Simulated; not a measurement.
NaCrO2: a fit and a missing row

NaCrO2, R-3m, a = 2.989 Å, c = 15.802 Å. The structure is a Materials Project entry; whether it is the stable form wasn't checked. The program: r2SCAN, PAW, 500 eV, Γ-centred 9×9×9 mesh on 4 atoms, Gaussian smearing 0.02 eV; collinear spin, largest moment 2.5 μB. Shape and atoms are relaxed at each volume; pressure is positive in compression.

```
V (Å³/atom) P (GPa)
      9.576     9.73
      9.882     4.46
     10.188     0.01
     10.493    -3.76
     10.799        ?
```

**Question.** Take V0 = 10.188 Å³/atom, count pressures from its P0 = 0.01 GPa, fit the third-order Birch–Murnaghan form to the other rows, and predict the missing pressure.

**Answer.** With the Eulerian strain f = ½[(V0/V)^(2/3) − 1] and y = (P − P0)/[3f(1 + 2f)^(5/2)], the form is the line y = B0 + 1.5 B0 (B0′ − 4) f. Rows (f, y): 0.02108, 138.6; 0.01027, 137.3; -0.00974, 135.5. Means f = 0.007203, y = 137.13; Σ(Δf)² = 0.0004890, ΣΔfΔy = 0.04854; the slope is their ratio. y = 136.4 + 99.25 f GPa, so B0 = 136.4 GPa and B0′ = 4 + 2 × (99.25)/(3 × 136.4) = 4.49. At V = 10.799, f = -0.01904, y = 134.51 and P = -6.96 GPa. The run gave -6.96 GPa, the same to the digits shown. The form still works here, 33 % of the fitted range beyond its end.

The state reached may not be the lowest one. The cell holds one magnetic atom, so it can only be ferromagnetic; an antiferromagnetic order may lie lower.

Cost: 5 runs of about 8.1 core-minutes in all, on Arm Neoverse V1 (shared hosts).